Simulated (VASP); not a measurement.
## BaO2: equation of state with PBEsol

Crystal: BaO2.

```xyz
3
Lattice="-1.9008 1.9008 3.3893 1.9008 -1.9008 3.3893 1.9008 1.9008 -3.3893" Properties=species:S:1:pos:R:3 pbc="T T T"
Ba    0.0000    0.0000    0.0000
O     0.0000    0.0000    4.1302
O     0.0000    0.0000    2.6484
```

| Item | Value |
| --- | --- |
| Program | VASP 6.6.1 |
| Task | equation of state |
| Functional | PBEsol |
| Potentials or basis | VASP PAW PBE potentials, release 64 (Ba_sv, O) |
| Cutoff | 520 eV |
| k mesh | 10 × 10 × 10 |
| Occupations | fermi-dirac, width 0.05 eV |
| Spin | no spin polarisation |
| Ladder | free |
| Further INCAR settings | ALGO = Normal; EDIFF = 1e-07; NBANDS = 18 |

- Equilibrium volume: 16.46 Å³/atom
- Bulk modulus at fixed shape and positions: 90 GPa
- Pressure derivative of the bulk modulus: 4.7

Energy against volume, from the lowest point:
```csv
volume (Å³/atom),energy (meV/atom)
15.348,23.60
15.674,11.14
16.001,3.45
16.328,0.00
16.654,0.35
16.981,4.08
17.307,10.86
```

All runs of the series together: 5.5 min on 1 thread of Intel(R) Xeon(R) Platinum 8488C (Sapphire Rapids) (shared host).

Caveat: the cell was scaled at fixed shape and fractional positions, which overstates the stiffness of a crystal with free parameters, most of all of layers and chains; the PAW data sets were made with another functional, which shifts forces and pressure a little. The run has no spin-orbit coupling, so splittings on Ba are missing.
